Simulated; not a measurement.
A plane-wave DFT run (scalar-relativistic PAW potentials unless the input names others): input and command.

```yaml
crystal:
  lattice:
    - [-5.4019422754, -5.4019422754, 5.4019422754]
    - [5.4019422754, -5.4019422754, -5.4019422754]
    - [5.4019422754, 5.4019422754, 5.4019422754]
  atoms:
    - { symbol: Si, position: [0.25, 0.75, 0.7351555919] }
    - { symbol: Si, position: [0.0015298466, 0.75, -0.0002514517] }
    - { symbol: Si, position: [0.4984701534, 0.4982187017, 0.7484701534] }
    - { symbol: Si, position: [0.25, 0.5015298466, -0.0002514517] }
    - { symbol: Si, position: [0.0148444081, 0.5148444081, 0.2648444081] }
    - { symbol: Si, position: [0.7497485483, 0.75, 0.2515298466] }
    - { symbol: Si, position: [0.4851555919, 0.75, 0.5] }
    - { symbol: Si, position: [-0.0017812983, -0.0015298466, 0.7484701534] }
    - { symbol: Si, position: [0.7502514517, 0.2502514517, 0.7517812983] }
    - { symbol: Si, position: [0.5017812983, 0.2502514517, 0.0002514517] }
    - { symbol: Si, position: [0.25, 0.2497485483, 0.2515298466] }
    - { symbol: Si, position: [0.0015298466, 0.2497485483, 0.5] }
    - { symbol: Si, position: [0.7497485483, 0.5015298466, 0.5] }
    - { symbol: Si, position: [0.7502514517, 0.0017812983, 0.0002514517] }
    - { symbol: Si, position: [0.4984701534, -0.0015298466, 0.2482187017] }
    - { symbol: Si, position: [0.25, -0.0148444081, 0.5] }
    - { symbol: Si, position: [0.0032728948, 0.75, 0.7475258486] }
    - { symbol: Si, position: [0.4975258486, 0.5032728948, 0.5] }
    - { symbol: Si, position: [0.25, 0.5032728948, 0.7475258486] }
    - { symbol: Si, position: [0.0024741514, 0.5024741514, 0.0057470462] }
    - { symbol: Si, position: [0.75, 0.75, 0.0] }
    - { symbol: Si, position: [0.4975258486, 0.75, 0.2532728948] }
    - { symbol: Si, position: [0.0032728948, -0.0024741514, 0.5] }
    - { symbol: Si, position: [0.75, 0.25, 0.5] }
    - { symbol: Si, position: [0.4967271052, 0.2442529538, 0.7467271052] }
    - { symbol: Si, position: [0.25, 0.25, 0.0] }
    - { symbol: Si, position: [0.0024741514, 0.2557470462, 0.2524741514] }
    - { symbol: Si, position: [0.7557470462, 0.5024741514, 0.2524741514] }
    - { symbol: Si, position: [0.7442529538, -0.0032728948, 0.7467271052] }
    - { symbol: Si, position: [0.4967271052, -0.0032728948, -0.0057470462] }
    - { symbol: Si, position: [0.25, -0.0024741514, 0.2532728948] }
basis:
  ecutwfc: 420
  xc_grid: 2
kpoints:
  mp_grid: { grid: [2, 2, 2], shift: [0.5, 0.5, 0.5] }
hamiltonian:
  xc: lda
  hubbard: { sites: [{ species: Si, l: f, u_eff: 30.0 }] }
scf:
  occupations: { method: gaussian, width: 0.02 }
  max_iter: 50
output:
  forces: true
  eigenvalues: true
```

```bash
dft run input.yaml --threads 8 --pin off --max-ram 20480MiB --backend cpu --events-out ev --progress --plain --runs-dir out
```

Q: Will this input run?

A: The program refuses it, because of a U on a shell that isn't there (hamiltonian.hubbard: not typed → {"sites": [{"species": "Si", "l": "f", "u_eff": 30.0}]}). Without that key it is accepted.

Abridged log:
```
Error: inconsistent input (hamiltonian.hubbard.sites[].l, hamiltonian.hubbard.sites[].shell): the file of Si doesn't list 4f, and it can't be added: PBE doesn't bind the shell 4f of the free atom, whose level lies at +1.08 eV. Type an atom or ion with it (hamiltonian.pseudopotentials.projection_atoms), take another file or name another shell
```